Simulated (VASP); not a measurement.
Runs of VASP 6.6.1 on HgS. Symmetry: F-43m, No. 216, cubic system. Conventional cell: a = 5.852 Å, b = 5.852 Å, c = 5.852 Å, α = 90.00°, β = 90.00°, γ = 90.00°. Around Hg (site symmetry -43m) lie 4 S at 2.53 Å. S (site symmetry -43m) has 4 Hg at 2.53 Å as nearest neighbours. Measurements of this composition are mostly on another form, of space group No. 152.

```csv
task,potentials or basis,cell,cutoff (eV),smearing,gap on the mesh (eV),pressure (GPa),relaxed volume (Å³/atom)
single point,"VASP PAW PBE potentials, release 64 (Hg, S)",as given,520,gaussian 0.029 eV,none,4.6,-
relaxation of cell and atoms,"VASP PAW PBE potentials, release 64 (Hg_sv_GW, S_GW)",relaxed,630,fermi-dirac 0.05 eV,none,0.0,26.91
relaxation of cell and atoms,"VASP PAW PBE potentials, release 64 (Hg_sv_GW, S_GW)",relaxed,680,fermi-dirac 0.05 eV,none,0.0,(a)
band structure,"VASP PAW PBE potentials, release 64 (Hg_sv_GW, S_GW)",as given,600,fermi-dirac 0.05 eV,-,4.3,-
band structure,"VASP PAW PBE potentials, release 64 (Hg, S)",as given,520,fermi-dirac 0.05 eV,-,4.6,-
```

Alike in all rows: level PBE; no spin polarisation; k mesh 8 × 8 × 8.

Q: Estimate the missing entries.

A: (a) 26.88.

Caveats: spin-orbit coupling is left out, which moves the levels of the heavy elements (some runs).

A k mesh can miss the band edges, and the runs leave out spin-orbit coupling on Hg.

A gap of «none» marks a metal or a gap under the smearing width.

The runs don't all hold the same shells in valence.

Wall times with 2 atoms in the input: PBE single point, 39 s; PBE cell relaxation (2 runs), 3.2 to 3.5 min each; PBE band structure (2 runs), 1.7 to 6.4 min each. They ran on one MPI rank of AMD EPYC 7R43 (Zen 3). Launch command: `mpirun -np 1 vasp_std > vasp.out`. Each time covers all that its run computed. The hosts were shared with other jobs.
